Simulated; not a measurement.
## Sensitivity of the gradients in Ti6Sn5 to the input

Cell: a structure deposited in the COD, atoms as given.

Space group P6_3/mmc (No. 194); a = 9.2200, c = 5.6900 Å, γ = 120.00°.

| site | Wyckoff | site symmetry | x | y | z |
| --- | --- | --- | --- | --- | --- |
| Ti1 | 6h | mm2 | 0.1650 | 0.3300 | 0.2500 |
| Ti7 | 6g | .2/m. | 0.5000 | 0.0000 | 0.0000 |
| Sn13 | 2c | -6m2 | 0.3333 | 0.6667 | 0.2500 |
| Sn15 | 2a | -3m. | 0.0000 | 0.0000 | 0.0000 |
| Sn17 | 6h | mm2 | 0.7950 | 0.5900 | 0.2500 |

One atom of each set is listed.

Reference run. The numbers come from a DFT calculation (PBE, plane waves and PAW, scalar-relativistic, 420 eV cutoff, Γ-centred 4×4×6 k-points, Fermi–Dirac smearing 0.05 eV).

Task: The input is changed as follows: `kpoints.mp_grid.grid`: [4, 4, 6] → [1, 1, 2]; `crystal.symmetry`: not typed → {detect: false}; `hamiltonian.xc`: pbe → lda. What happens to V_zz (10²¹ V/m²) and η?

Result: 

```json
{"site": "Ti1", "V_zz reference": "-1.65", "η reference": "0.90", "V_zz changed": "-0.95", "η changed": "0.04"}
{"site": "Ti7", "V_zz reference": "4.33", "η reference": "0.04", "V_zz changed": "4.56", "η changed": "0.74"}
{"site": "Sn13", "V_zz reference": "26.8", "η reference": "0.00", "V_zz changed": "25.6", "η changed": "0.00"}
{"site": "Sn15", "V_zz reference": "11.00", "η reference": "0.00", "V_zz changed": "22.4", "η changed": "0.00"}
{"site": "Sn17", "V_zz reference": "26.6", "η reference": "0.59", "V_zz changed": "24.7", "η changed": "0.52"}
```

The largest change of V_zz is on Sn15, from 11.00 to 22.4. In per cent, |V_zz| changes by +5 on Ti, -7 to +104 on Sn (all sites that start above 2). Where |V_zz| stays above 0.1, η moves most on Ti1, from 0.90 to 0.04. Its pressure is -4 GPa, against 4 GPa in the reference run. SCF iterations: 7 and 8. In the changed run the k-mesh is coarser than the standard one, so its values aren't converged ones.

On the reference run: The largest force is 1.5 eV/Å, so the atoms aren't at the calculated equilibrium and relaxing them would move these values. With no gap above 0.1 eV, as in a metal, the gradients can converge slowly in k. Without spin–orbit coupling (the program notes it for Sn) the gradients can shift by some per cent, and by up to a factor of two, as the program warns.

Of two timed runs behind this (inputs of 22 atoms), the shorter took 8.7 s of wall time and the longer 34 s, on one thread of AMD EPYC 9R45 (Zen 5). Launch command: `dft run input.yaml --threads 1 --pin off --max-ram 3072MiB --backend cpu --events-out ev --progress --plain --runs-dir out`. The hosts were shared, so the times are rough. The program was a development build.
